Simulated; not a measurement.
## IrO2: Electric field gradients

The cell is an entry of the Crystallography Open Database (COD; perhaps a calculated or model structure), ions relaxed with PBE at fixed cell.

Space group P4_2/mnm (No. 136); a = 4.5051, c = 3.1586 Å.

```csv
site,Wyckoff,site symmetry,x,y,z
Ir,2a,m.mm,0.0000,0.0000,0.0000
O,4f,m.2m,0.3083,0.3083,0.0000
```

One atom of each set is listed.

The numbers come from a DFT calculation (PBE, plane waves and PAW (field gradients read without the response of the frozen cores, which leaves them typically 4 to 6 % off), scalar-relativistic, collinear spin, 420 eV cutoff, Γ-centred 4×4×6 k-points, Fermi–Dirac smearing 0.02 eV). Start moments as typed (μB): 1 on each Ir, none on the rest.

Conventions: |V_zz| ≥ |V_yy| ≥ |V_xx|, η = (V_xx − V_yy)/V_zz, C_Q = eQV_zz/h.

Ir-193: I = 3/2, Q = 751.0 mb; ¹⁷O: I = 5/2, Q = -25.58 mb. Quadrupole moments are those of Pyykkö's year-2017 table.

```tsv
site	atoms	first shell	V_xx, V_yy, V_zz (10²¹ V/m²)	η	C_Q (MHz)
Ir	2	6 O at 1.96–2.00 Å	0.58, 11.02, -11.59	0.90	-211
O	4	3 Ir at 1.96–2.00 Å	4.02, 5.92, -9.93	0.19	6.14
```

At O V_zz stands upright on the plane through its three neighbours (within 1°).

At this cell the PBE pressure is 5 GPa, so with PBE the cell would grow if it were relaxed. With no gap above 0.1 eV, as in a metal, the gradients can converge slowly in k. Spin–orbit coupling is left out, which by the program's warning shifts gradients at and beside heavy atoms such as Ir by some per cent, and by up to a factor of two. Semilocal functionals can leave a metal where correlation in the d or f shell opens a gap in the real compound, and that would change the values at and beside Ir. The start moments die out, and the run ends without spin.

The relaxation (3 steps) took 10 s of wall time (10 s of CPU time) and 0.47 GiB at its peak, on 1 thread of AMD EPYC 9R14 (Zen 4) (x86_64; 16 cores open to the job, memory cap 3.0 GiB, no GPU), a shared host with a load of 0.1 a core.
